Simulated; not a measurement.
**Rb2CO3: what a change does to the field gradients**

Base: an entry of the Crystallography Open Database (COD) whose atoms were relaxed with PBE, the cell held.

```yaml
crystal:
  lattice:
    - [5.87450, 0.00000, 0.00000]
    - [0.00000, 10.12900, 0.00000]
    - [-0.92749, 0.00000, 7.24815]
  atoms:
    - { symbol: Rb, position: [0.26125, 0.77053, 0.52844] }
    - { symbol: Rb, position: [0.73875, 0.27053, 0.97156] }
    - { symbol: Rb, position: [0.73875, 0.22947, 0.47156] }
    - { symbol: Rb, position: [0.26125, 0.72947, 0.02844] }
    - { symbol: Rb, position: [0.24142, 0.41782, 0.69658] }
    - { symbol: Rb, position: [0.75858, 0.91782, 0.80342] }
    - { symbol: Rb, position: [0.75858, 0.58218, 0.30342] }
    - { symbol: Rb, position: [0.24142, 0.08218, 0.19658] }
    - { symbol: C, position: [0.24748, 0.41729, 0.25473] }
    - { symbol: C, position: [0.75252, 0.91729, 0.24527] }
    - { symbol: C, position: [0.75252, 0.58271, 0.74527] }
    - { symbol: C, position: [0.24748, 0.08271, 0.75473] }
    - { symbol: O, position: [0.06533, 0.34836, 0.27517] }
    - { symbol: O, position: [0.93467, 0.84836, 0.22483] }
    - { symbol: O, position: [0.93467, 0.65164, 0.72483] }
    - { symbol: O, position: [0.06533, 0.15164, 0.77517] }
    - { symbol: O, position: [0.26191, 0.53887, 0.31348] }
    - { symbol: O, position: [0.73809, 0.03887, 0.18652] }
    - { symbol: O, position: [0.73809, 0.46113, 0.68652] }
    - { symbol: O, position: [0.26191, 0.96113, 0.81348] }
    - { symbol: O, position: [0.41433, 0.36505, 0.17910] }
    - { symbol: O, position: [0.58567, 0.86505, 0.32090] }
    - { symbol: O, position: [0.58567, 0.63495, 0.82090] }
    - { symbol: O, position: [0.41433, 0.13495, 0.67910] }
```

Sites (sets of like atoms) are named by element and the number of their first atom in this list.

The numbers come from a DFT calculation (PBE, plane waves and PAW, scalar-relativistic, 420 eV cutoff, Γ-centred 4×2×3 k-points, Fermi–Dirac smearing 0.02 eV).

Gradients in 10²¹ V/m², for some of the sites:

```
site       atoms  V_zz base  η base  V_zz variant  η variant
 Rb1           1       2.79    0.72          2.84       0.71
 Rb2           2       2.79    0.72          2.77       0.73
 Rb4           4       2.79    0.72         -3.07       0.94
 Rb5           5       6.14    0.29          6.12       0.28
 Rb6           6       6.14    0.29          6.13       0.38
 Rb7           7       6.14    0.29          6.18       0.36
 Rb8           8       6.14    0.29          6.16       0.27
 C10          10       2.56    0.04          2.56       0.03
 C11          11       2.56    0.04          2.57       0.03
 O14          14     -11.96    0.96        -12.09       0.94
 O15          15     -11.96    0.96        -12.08       0.94
 O17  17, 18, 20     -11.93    0.98        -11.93       0.98
 O22          22     -12.00    0.93        -11.91       0.94
 O23          23     -12.00    0.93        -11.83       0.94
```

Q: Which change was made?
A. atom 4 (Rb) moved by 0.15 Å along (0.150, 0.000, 0.000) Å
B. volume scaled by 0.99, ions relaxed
C. xy engineering shear strain of -3 %, ions relaxed
D. volume scaled by 1.02, ions relaxed

A: A. It leaves 24 symmetry-distinct sites where the base has 6, which no other option does. The largest change of V_zz along a kept axis is on O23, from -12.00 to -11.83. The whole tensor moves most on Rb4, by 0.79 along its most changed direction. In per cent, |V_zz| changes by -1 to +2 on Rb, 0 on C, -1 to +1 on O (all sites that start above 0.5, bar those whose gradient vanishes or changes sign or whose main axis turns by over 40°). On Rb4 the largest principal value lies along another axis in the second run, so the two V_zz can't be compared directly. The table leaves out 8 of the 22 sites, with |V_zz| up to 12.01; their tensors move by 0.04 at most along any direction. The statements above cover all sites.

Without spin–orbit coupling (the program notes it for Rb) the gradients can shift by some per cent, and by up to a factor of two, as the program warns.
For the variant: The atoms aren't relaxed after the move (largest force 0.4 eV/Å).

Time and hardware: 5 timed runs behind this (inputs of 24 atoms) took 29 to 74 s of wall time each (median 62 s), on 4 threads of Arm Neoverse V1. Launch command: `dft run input.yaml --threads 4 --pin off --max-ram 8192MiB --backend cpu --events-out ev --progress --plain --runs-dir out`. The hosts were shared, and the program was a development build.
